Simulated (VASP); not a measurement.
**TiSe under changes of volume**

One of the cells (26.642 Å³/atom); the others are scaled copies at fixed shape and fractional positions:

```
Se Ti
1.0
     4.20603    0.00000    0.00000
     0.00000    4.20603    0.00000
     0.00000    0.00000    6.02406
Se Ti
2 2
Direct
  0.00000 0.50000 0.76056
  0.50000 0.00000 0.23944
  0.00000 0.00000 0.00000
  0.50000 0.50000 0.00000
```

The cell comes from a database or a generator and needn't be the stable form of this composition.

| Quantity | Value |
| --- | --- |
| Program | VASP 6.6.1 |
| Functional | PBE |
| Potentials or basis | VASP PAW PBE potentials, release 64 (Se, Ti_sv) |
| Cutoff | 520 eV |
| k mesh | 7 × 7 × 5 |
| Occupations | fermi-dirac, width 0.05 eV |
| Spin | no spin polarisation |

| volume (Å³/atom) | energy over the lowest point (meV/atom) | pressure (GPa) | largest force (eV/Å) |
| --- | --- | --- | --- |
| 24.553 | 19.57 | 4.8 | 0.788 |
| 25.075 | 7.05 | 3.0 | 0.511 |
| 25.598 | 0.00 | 1.4 | 0.255 |
| 26.642 | ? | ? | ? |
| 27.165 | 6.47 | -2.5 | 0.403 |
| 27.687 | 16.34 | -3.5 | 0.590 |

Q: What does the run at 26.642 Å³/atom give?

A: Energy over the lowest point 0.19 meV/atom; pressure -1.3 GPa; largest force 0.200 eV/Å.

Worked out: A Birch-Murnaghan fit of order 3 (a polynomial in V^(-2/3)) to the other rows has its minimum at 26.10 Å³/atom with B0 = V·E''(V) = 68 GPa and B' = 4.3 at fixed shape and positions, which overstates the stiffness. It gives 0.18 meV/atom at 26.642 Å³/atom, against the run's 0.19, and -dE/dV = -1.3 GPa, against -1.3.

Energies are extrapolated to zero smearing.

Caveats: this functional lacks dispersion, which binds the layers, so the pressure and a relaxed spacing across them are unreliable.

Time and hardware: 6 timed runs behind this (PBE equation of state; inputs of 4 atoms) took 1.9 to 2.4 min of wall time each (median 2.2 min), on one MPI rank of Intel Xeon Platinum 8375C (Ice Lake). Launch command: `mpirun -np 1 vasp_std > vasp.out`. The hosts were shared, so the times are rough.
